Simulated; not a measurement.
A crystal relaxed with r2SCAN has space group I4/mmm (No. 139) and a = 4.138 Å, c = 20.957 Å.

```
atom  site       x       y       z
  Sr    2b  0.5000  0.5000  0.0000
  Sr    4e  0.5000  0.5000  0.1863
  Xx    4e  0.5000  0.5000  0.3999
   O    8g  0.5000  0.0000  0.4018
   O    4e  0.5000  0.5000  0.3007
   O    2a  0.0000  0.0000  0.0000
```

The r2SCAN gap is indirect, 3.79 eV (X to Γ), below the direct gap of 3.98 eV at Γ. The HSE06 gap is indirect, 4.75 eV (X to Γ), below the direct gap of 5.03 eV at Γ. With PBE the valence top lies at X and the conduction bottom at Γ, 3.26 eV higher; the smallest vertical gap, at Γ, is 3.44 eV. Meshes: r2SCAN 8×8×8, HSE06 6×6×6, PBE 8×8×8.

Problem. Which element is Xx?
A. Zr
B. Ti
C. Sn
D. Hf

Solution. A. Xx is Zr: Sr3Zr2O7 (I4/mmm) from a database structure. Sr has 12 O at 2.92–2.93 Å; Sr has 9 O at 2.40–2.94 Å; Zr has 6 O at 2.07–2.10 Å; O has 2 Zr at 2.07 Å and 4 Sr at 2.77–2.92 Å; O has 1 Zr at 2.08 Å and 5 Sr at 2.40–2.94 Å; O has 2 Zr at 2.10 Å and 4 Sr at 2.93 Å.

Spin-unpolarised throughout; all numbers are computed.

The runs are scalar-relativistic, without spin-orbit coupling.

Timing: 6 timed runs behind this (inputs of 12 atoms) took 9.3 s to 5.4 min of wall time each (median 26 s), on one NVIDIA H100 GPU, with 2 threads of AMD EPYC 7R13 (Zen 3). Of these: PBE band structure, 9.3 s; HSE06 single point, 5.4 min. The times give a sense of scale, and aren't a controlled comparison. The hosts were shared with other jobs. The program was a development build.
